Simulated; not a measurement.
## Na2MgPb: energy from the work of forces and stress

```xyz
8
Lattice="5.1100 0.0000 0.0000 -2.5550 4.4254 0.0000 0.0000 0.0000 10.1710" Properties=species:S:1:pos:R:3 pbc="T T T"
Na    0.0000    2.9503    5.9073
Na    2.5550    1.4751    0.8218
Na    0.0000    2.9503    9.3492
Na    2.5550    1.4751    4.2637
Mg    0.0000    0.0000    2.5427
Mg    0.0000    0.0000    7.6282
Pb    0.0000    2.9503    2.5427
Pb    2.5550    1.4751    7.6282
```

Computed with DFT PBE, scalar-relativistic, plane waves, PAW.

Plane waves to 420 eV, a k mesh through Γ of 9×9×4 on the computed 8-atom cell and Gaussian smearing (0.10 eV); no spin polarisation.

At the start the stress (GPa, compression positive, xx yy zz yz xz xy) is 0.69 0.69 0.36 0.00 0.00 0.00 and the forces (eV/Å) are Na1 (0.00, 0.00, -0.03); Na2 (0.00, 0.00, -0.03); Na3 (0.00, 0.00, 0.03); Na4 (0.00, 0.00, 0.03); Mg5 (0.00, 0.00, 0.00); Mg6 (0.00, 0.00, 0.00); Pb7 (0.00, 0.00, 0.00); Pb8 (0.00, 0.00, 0.00). Each variant moves atoms by u and then strains the cell by ε, so an atom ends at (r + u)(1 + ε); shears are tensor components, each standing twice in ε. The starting volume is 230.00 Å³.

Variant 1: strain (xx yy zz yz xz xy, %) -1.31 -1.31 -4.31 0.00 0.00 0.00, moves (Å) Na1 (0.000, 0.000, 0.042); Na2 (0.000, 0.000, 0.042); Na3 (0.000, 0.000, -0.042); Na4 (0.000, 0.000, -0.042). There the stress is 2.20 2.20 2.52 0.00 0.00 0.00 GPa and the forces (eV/Å) are Na1 (0.00, 0.00, -0.19); Na2 (0.00, 0.00, -0.19); Na3 (0.00, 0.00, 0.19); Na4 (0.00, 0.00, 0.19); Mg5 (0.00, 0.00, 0.00); Mg6 (0.00, 0.00, 0.00); Pb7 (0.00, 0.00, 0.00); Pb8 (0.00, 0.00, 0.00).

Variant 2: strain (xx yy zz yz xz xy, %) -2.27 -2.27 -0.77 0.00 0.00 0.00, moves (Å) Na1 (0.000, 0.000, 0.042); Na2 (0.000, 0.000, 0.042); Na3 (0.000, 0.000, -0.042); Na4 (0.000, 0.000, -0.042). There the stress is 2.74 2.74 1.12 0.00 0.00 0.00 GPa and the forces (eV/Å) are Na1 (0.00, 0.00, -0.16); Na2 (0.00, 0.00, -0.16); Na3 (0.00, 0.00, 0.16); Na4 (0.00, 0.00, 0.16); Mg5 (0.00, 0.00, 0.00); Mg6 (0.00, 0.00, 0.00); Pb7 (0.00, 0.00, 0.00); Pb8 (0.00, 0.00, 0.00).

Variant 3: strain (xx yy zz yz xz xy, %) -1.74 -1.74 -4.74 0.00 0.00 0.00, moves (Å) Na1 (0.000, 0.000, 0.354); Na2 (0.000, 0.000, 0.354); Na3 (0.000, 0.000, -0.354); Na4 (0.000, 0.000, -0.354). There the stress is 3.62 3.62 4.33 0.00 0.00 0.00 GPa and the forces (eV/Å) are Na1 (0.00, 0.00, -1.30); Na2 (0.00, 0.00, -1.30); Na3 (0.00, 0.00, 1.30); Na4 (0.00, 0.00, 1.30); Mg5 (0.00, 0.00, 0.00); Mg6 (0.00, 0.00, 0.00); Pb7 (0.00, 0.00, 0.00); Pb8 (0.00, 0.00, 0.00).

Variant 4: strain (xx yy zz yz xz xy, %) -0.15 -0.15 -3.15 0.00 0.00 0.00, moves (Å) Na1 (0.000, 0.000, -0.023); Na2 (0.000, 0.000, 0.068); Na3 (0.000, 0.000, -0.068); Na4 (0.000, 0.000, 0.023); Mg5 (0.000, 0.000, -0.091); Mg6 (0.000, 0.000, 0.091); Pb7 (0.000, 0.000, -0.032); Pb8 (0.000, 0.000, 0.032). There the stress is 1.08 1.08 1.68 0.00 0.00 0.00 GPa and the forces (eV/Å) are Na1 (0.00, 0.00, -0.02); Na2 (0.00, 0.00, -0.20); Na3 (0.00, 0.00, 0.20); Na4 (0.00, 0.00, 0.02); Mg5 (0.00, 0.00, 0.08); Mg6 (0.00, 0.00, -0.08); Pb7 (0.00, 0.00, 0.05); Pb8 (0.00, 0.00, -0.05).

Problem. Estimate each change of free energy from forces and stresses by the trapezoid rule along the path (r + tu)(1 + tε), t from 0 to 1, and compare with the computed change.

Solution. The derivative of the energy along the path is −F·u(1 + tε) for the atoms and −V σ(1 + tε)⁻¹ : ε for the cell, with F, σ and V taken at t (σ positive in compression; 1 eV/Å³ = 160.2 GPa). Averaging t = 0 and t = 1 gives, in meV per atom:
```json
{"variant": "1", "work on atoms": "2.2", "work on cell": "17.4", "sum": "19.7", "computed": "19.1"}
{"variant": "2", "work on atoms": "2.0", "work on cell": "14.7", "sum": "16.7", "computed": "16.3"}
{"variant": "3", "work on atoms": "112.5", "work on cell": "32.1", "sum": "144.5", "computed": "129.9"}
{"variant": "4", "work on atoms": "2.9", "work on cell": "6.2", "sum": "9.1", "computed": "9.0"}
```

The rule is exact for a quadratic energy surface and overshoots a term ct³ by c/2, so the difference between the last two columns measures the net anharmonic part along the path (terms of opposite sign can cancel, and the finite basis adds a little): 0 to 11 % here.

Spin–orbit coupling is left out, which can shift energies with elements as heavy as these.

Timing: 5 timed runs behind this (PBE single point; inputs of 8 atoms) needed 21 to 31 s of wall time each (median 27 s), on one thread (processor not recorded). The program was a development build.
